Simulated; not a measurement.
## How far is PAW off for EuTe?

```
Eu Te
1.0
     0.00000    3.24262    3.29200
     3.24262    0.00000    3.29200
     3.24262    3.24262    0.00000
Eu Te
1 1
Direct
  0.00000 0.00000 0.00000
  0.50000 0.50000 0.50000
```

Atom numbers follow the list: Eu1, Te2.

The cell is COD entry 9008635, as deposited and not checked against the literature; nothing was relaxed. The listed cell was then made from it by scaling, straining or moving an atom.

Where the f shell is localised, expect the real compound to differ from this run without U.

The magnetic state is the one reached from the start moments; no search over orders was made, so it needn't be the ground state.

No spin–orbit coupling, which matters for the heavy atoms here.

Levels of theory: DFT, PBE, PAW with the program's default frozen-core files, scalar-relativistic; DFT, PBE, all-electron PAW with datasets made for the crystal, scalar-relativistic; DFT, PBE, all-electron LAPW, scalar-relativistic.

For PAW: a Γ-centred 11×11×11 k mesh, Fermi–Dirac smearing of 0.05 eV, cutoff 420 eV, spin-polarised from start moments Eu1 7 μB. The crystal-made all-electron datasets (AE datasets) take a cutoff of 260 eV at this cell. LAPW targets a basis error of 0.5 meV/atom. The runs share mesh, smearing and spin set-up. Plane-wave (PAW) pressures include the program's estimate of the Pulay term.

Stress and pressure are positive in compression.

The change that made this cell: x and y strained by -1.5 %, z held.

```
               quantity    PAW  AE datasets   LAPW
         pressure (GPa)   0.31         0.39   0.39
        stress xx (GPa)   0.74         0.81   0.81
        stress zz (GPa)  -0.53        -0.46  -0.46
moment of the cell (μB)  6.993        6.993  6.993
```

PAW's pressure differs from the LAPW value by -0.07 GPa. Datasets made for the crystal and LAPW share parts of one code, so their agreement isn't an independent check.

Time and hardware: 3 timed runs behind this (inputs of 2 atoms) took 41 s to 2.8 min of wall time each, on one thread (processor not recorded). The program was a development build.
